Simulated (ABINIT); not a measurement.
Runs of ABINIT 10.8.3 (patched build) on LaSb. It takes space group Fm-3m (No. 225, cubic). The conventional cell has a = 6.490 Å, b = 6.490 Å, c = 6.490 Å, α = 90.00°, β = 90.00°, γ = 90.00°. La (site symmetry m-3m) has 6 Sb at 3.25 Å as nearest neighbours. Sb (site symmetry m-3m) has 6 La at 3.25 Å as nearest neighbours. 

```csv
task,level,k mesh,cutoff (eV),fine-grid cutoff,mesh quality,gap on the mesh (eV),pressure (GPa)
band structure,revPBE,7 × 7 × 7,680,1278.94 eV,not flagged,none,2.6
single point,PBE,9 × 9 × 9,680,1278.94 eV,not flagged,none,(a)
single point,r2SCAN,3 × 3 × 3,816,1414.99 eV,coarse,none,2.6
band structure,BLYP,7 × 7 × 7,680,1278.94 eV,not flagged,none,4.7
band structure,BP86,7 × 7 × 7,680,1278.94 eV,not flagged,none,1.8
```

Alike in all rows: potentials or basis JTH PAW PBE v2.0; no spin polarisation; cell as given; smearing fermi-dirac 0.05 eV.

Q: Estimate the missing entries.

A: (a) 1.5.

Caveats: some runs use coarse meshes; the PAW data sets were made with another functional, which shifts forces and pressure a little (some runs); spin-orbit coupling is left out, which moves the levels of the heavy elements (some runs).

A k mesh can miss the band edges, and the runs leave out spin-orbit coupling on La, Sb.

A gap of «none» marks a metal or a gap under the smearing width.

Wall-clock times with 2 atoms in the input: r2SCAN single point, 61 s; PBE single point, 99 s; BP86 band structure, 4.3 min; BLYP band structure, 4.9 min; revPBE band structure, 5.3 min. They ran on one thread of Arm Neoverse V1 or Arm Neoverse V2. Launch command: `abinit run.abi > log 2>&1`. This isn't a like-for-like benchmark. The hosts were shared, so the times are rough.
